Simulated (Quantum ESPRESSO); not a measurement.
Set up this calculation in Quantum ESPRESSO 7.5, as an ASE script.

```yaml
Task: single point
Functional: PBE
Dispersion: D3(BJ)
Potentials_or_basis: PseudoDojo 0.4 FR PBE standard
Cutoff: 789 eV
Density_cutoff: 3157 eV
k_mesh: 8 × 8 × 5
Occupations: methfessel-paxton, width 0.05 eV
Spin: spin-orbit coupling, no magnetisation
Mixing_beta: 0.5
Most_SCF_iterations: 120
SCF_threshold: 6e-10 Ry
```

The structure of HfS2 lies in HfS2.xyz:

```xyz
3
Lattice="3.6396641800 0.0000000000 0.0000000000 -1.8198320900 3.1520416411 0.0000000000 0.0000000000 0.0000000000 6.0555624700" Properties=species:S:1:pos:R:3 pbc="T T T"
Hf     0.0000000000      0.0000000000      0.0000000000
S     -0.0000000002      2.1013610942      1.4294031071
S      1.8198320902      1.0506805469      4.6261593629
```

The cell is a database's computed one.

The input as run:

run.py

```python
import numpy as np
from ase.calculators.espresso import Espresso, EspressoProfile
from ase.io import read

atoms = read('HfS2.xyz')

input_data = {
    'control': {'calculation': 'scf', 'prefix': 'pwscf', 'outdir': './tmp', 'tprnfor': True, 'tstress': True, 'disk_io': 'nowf'},
    'system': {'ecutwfc': 58.0, 'nbnd': 38, 'occupations': 'smearing', 'smearing': 'mp', 'degauss': 0.00367493, 'noncolin': True, 'lspinorb': True, 'vdw_corr': 'grimme-d3', 'dftd3_version': 4},
    'electrons': {'conv_thr': 6e-10, 'electron_maxstep': 120, 'mixing_beta': 0.5},
}
pseudopotentials = {'S': 'S.upf', 'Hf': 'Hf.upf'}
profile = EspressoProfile(command='pw.x', pseudo_dir='pseudo')
dft = Espresso(profile=profile, input_data=input_data, pseudopotentials=pseudopotentials, kpts=(8, 8, 5), koffset=(0, 0, 0))
atoms.calc = dft

print(f'energy {atoms.get_potential_energy():.8f} eV')
print('forces (eV/A)')
print(np.round(atoms.get_forces(), 6))
print('stress (eV/A^3, Voigt)')
print(np.round(atoms.get_stress(), 8))
print(f'Fermi level {dft.get_fermi_level():.4f} eV')
```

Potentials or basis: PseudoDojo 0.4 FR PBE standard.

The run is started by

```console
$ OMP_NUM_THREADS=1 python run.py
```

Results of the run:

- Pressure: -0.4 GPa
- Largest force: 0.207 eV/Å
- Band gap on the k mesh: 1.20 eV, indirect (least direct gap 1.94 eV)

Caveat: this smearing can shift energies of a crystal with a gap; an odd mesh through Γ misses points on the zone boundary, where band edges often lie.

Wall time 4.2 min on 1 thread of Arm Neoverse V1, with other jobs on the host, peak memory 0.29 GiB.
